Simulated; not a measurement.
Crystal: YNiC2.

```
CELL_PARAMETERS angstrom
3.61052 0.00000 0.00000
0.00000 2.24280 2.99123
0.00000 -2.24280 2.99123
ATOMIC_POSITIONS crystal
Y 0.00000 0.00314 0.00314
Ni 0.50000 0.61343 0.61343
C 0.50000 0.15059 0.45584
C 0.50000 0.45584 0.15059
```

The cell is a database's computed one.

Base run:

```yaml
Program: an electronic-structure code
Functional: LDA
Potentials_or_basis: all-electron LAPW, scalar-relativistic
Cutoff: 521 eV
Density_cutoff: 2082 eV
Basis_error_allowed: 0.002 eV/atom
k_mesh: 7 × 8 × 8
Occupations: fermi-dirac, width 0.05 eV
Spin: collinear spin, ferromagnetic start
Starting_moments: "[0.0, 1.0, 0.0, 0.0] μB"
```

Its results: pressure -8.3 GPa; net moment 0.00 μB per cell; largest force 0.097 eV/Å.

Task: The run is repeated on the same cell with these changes: functional from LDA to r2SCAN. What comes out?

Result: Pressure -0.3 GPa; net moment 0.00 μB per cell; largest force 0.111 eV/Å.

Not every run made on this cell is shown here.

Wall times with 4 atoms in the input: LDA band structure, 2 min; r2SCAN band structure, 2.8 min. They ran on 4 threads of Arm Neoverse V1. Each time covers all that its run computed. The hosts were shared, and the program was a development build.
